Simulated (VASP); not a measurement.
Runs of VASP 6.6.1 on HgS. The structure is cubic, space group F-43m (No. 216). The conventional cell has a = 5.852 Å, b = 5.852 Å, c = 5.852 Å, α = 90.00°, β = 90.00°, γ = 90.00°. Around Hg (site symmetry -43m) lie 4 S at 2.53 Å. S (site symmetry -43m) is surrounded by 4 Hg at 2.53 Å. Measurements of this composition are mostly on another form, of space group No. 152.

```csv
task,level,potentials or basis,cell,k mesh,smearing,grid for exact exchange (PRECFOCK),exchange at q = 0,mesh quality,gap on the mesh (eV),pressure (GPa)
single point,HSE03+TS,"VASP PAW PBE potentials, release 64 (Hg, S)",volume scaled by 0.92,4 × 4 × 4,gaussian 0.01 eV,Fast,-,coarse,0.41,(a)
single point,LDA,"VASP PAW LDA potentials, release 64 (Hg, S)",as given,8 × 8 × 8,gaussian 0.1 eV,-,-,not flagged,none,-0.8
band structure,r2SCAN50,"VASP PAW PBE potentials, release 64 (Hg, S)",as given,4 × 4 × 4,fermi-dirac 0.05 eV,Fast,default,coarse,-,0.4
single point,LDA,"VASP PAW LDA potentials, release 64 (Hg, S)","atoms moved at random, drawn with an rms of 0.15 Å",8 × 8 × 8,tetrahedron,-,-,not flagged,none,-0.7
```

Alike in all rows: no spin polarisation; cutoff (eV) 520.

Question: Estimate the missing entries.

Answer: (a) 9.2.

Caveats: some runs use coarse meshes; the PAW data sets were made with another functional, which shifts forces and pressure a little (some runs); spin-orbit coupling is left out, which moves the levels of the heavy elements (some runs); an unscreened hybrid on a path of extra k points without a Coulomb cutoff has errors near the mesh points, so the bands along the path aren't reliable (some runs); tetrahedron occupations give inexact forces and stress in metals (some runs).

A k mesh can miss the band edges, and the runs leave out spin-orbit coupling on Hg.

A gap of «none» marks a metal or a gap under the smearing width.

Runs at the PBE level aren't shown here.

Timing: 4 timed runs behind this (inputs of 2 atoms) took 20 s to 11 min of wall time each, on one MPI rank of Intel Xeon 6975P-C (Granite Rapids) or Intel Xeon Platinum 8375C (Ice Lake). Of these: LDA single point (2 runs), 20 s to 2.2 min each; r2SCAN50 band structure, 11 min. Launch command of the longest: `mpirun -np 1 vasp_std > vasp.out`. This isn't a like-for-like benchmark. The hosts were shared, so the times are rough.
